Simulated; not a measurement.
# What moves the field gradients of LiAlSi2H2O7?

Cell of run 1: a computed structure from the Materials Project (it need not be an observed phase), taken as it stands.

```yaml
crystal:
  lattice:
    - [4.99206, 0.00000, 0.00000]
    - [-0.00699, 7.70566, 0.00000]
    - [-0.01396, -3.59497, 7.92217]
  atoms:
    - { symbol: Li, position: [0.86897, 0.12467, 0.30061] }
    - { symbol: Li, position: [0.36689, 0.85383, 0.68835] }
    - { symbol: Al, position: [0.87435, 0.06299, 0.62023] }
    - { symbol: Al, position: [0.36718, 0.09319, 0.09997] }
    - { symbol: Si, position: [0.30152, 0.51382, 0.10874] }
    - { symbol: Si, position: [0.37508, 0.93733, 0.38050] }
    - { symbol: Si, position: [0.80255, 0.49709, 0.89669] }
    - { symbol: Si, position: [0.86733, 0.90300, 0.89354] }
    - { symbol: H, position: [0.67544, 0.46286, 0.48559] }
    - { symbol: H, position: [0.79644, 0.45746, 0.32010] }
    - { symbol: H, position: [0.17355, 0.51365, 0.51590] }
    - { symbol: H, position: [0.29921, 0.52921, 0.68394] }
    - { symbol: O, position: [0.32995, 0.56709, 0.59114] }
    - { symbol: O, position: [0.18636, 0.95764, 0.91318] }
    - { symbol: O, position: [0.83428, 0.67454, 0.84156] }
    - { symbol: O, position: [0.73961, 0.94122, 0.73654] }
    - { symbol: O, position: [0.89129, 0.30689, 0.73995] }
    - { symbol: O, position: [0.19729, 0.97123, 0.54838] }
    - { symbol: O, position: [0.24292, 0.04237, 0.26847] }
    - { symbol: O, position: [0.70912, 0.02686, 0.07017] }
    - { symbol: O, position: [0.33450, 0.33595, 0.15773] }
    - { symbol: O, position: [0.98691, 0.53684, 0.06469] }
    - { symbol: O, position: [0.39486, 0.70614, 0.26988] }
    - { symbol: O, position: [0.67820, 0.01918, 0.43845] }
    - { symbol: O, position: [0.48583, 0.49089, 0.94500] }
    - { symbol: O, position: [0.83062, 0.41363, 0.40889] }
```

Atom numbers follow the list; atoms alike are taken as one site, whose name carries the number of the first.

All runs are DFT with the program (plane waves and PAW, scalar-relativistic unless spin–orbit coupling is named, Γ-centred meshes, Fermi–Dirac smearing where given) in this cell.

Run 1: PBE, atoms as given; 420 eV, 5×3×3 k-points, smearing 0.02 eV.
Run 2: r2SCAN, atoms as given; 500 eV, 5×3×3 k-points, smearing 0.02 eV.
Run 3: PBEsol, atoms as given; 420 eV, 5×3×3 k-points, smearing 0.02 eV.

Problem. What does each run give, and what moves the gradients most?

Solution. 

```json
{"run": "1", "O13 V_zz (η)": "-13.93 (0.81)", "O17 V_zz (η)": "7.32 (0.15)", "O26 V_zz (η)": "-13.96 (0.80)"}
{"run": "2", "O13 V_zz (η)": "-14.37 (0.80)", "O17 V_zz (η)": "7.09 (0.14)", "O26 V_zz (η)": "-14.41 (0.80)"}
{"run": "3", "O13 V_zz (η)": "-13.41 (0.81)", "O17 V_zz (η)": "7.18 (0.15)", "O26 V_zz (η)": "-13.44 (0.81)"}
```

V_zz in 10²¹ V/m²; 3 of the 26 sets of like atoms are followed. Against run 1, the gradient tensors on these sites move by at most 0.45 in run 2 (O26), 0.53 in run 3 (O26).

In run 2 the atoms aren't at the calculated equilibrium (largest force 0.60 eV/Å).

Run times: 3 timed runs behind this (inputs of 26 atoms) needed 2.5 to 5.6 min of wall time each, on one thread of Intel Xeon at 2.5 GHz (Skylake/Cascade Lake). Launch command: `dft run input.yaml --threads 1 --pin off --max-ram 3072MiB --backend cpu --events-out ev --progress --plain --runs-dir out`. The hosts were shared, and the program was a development build.
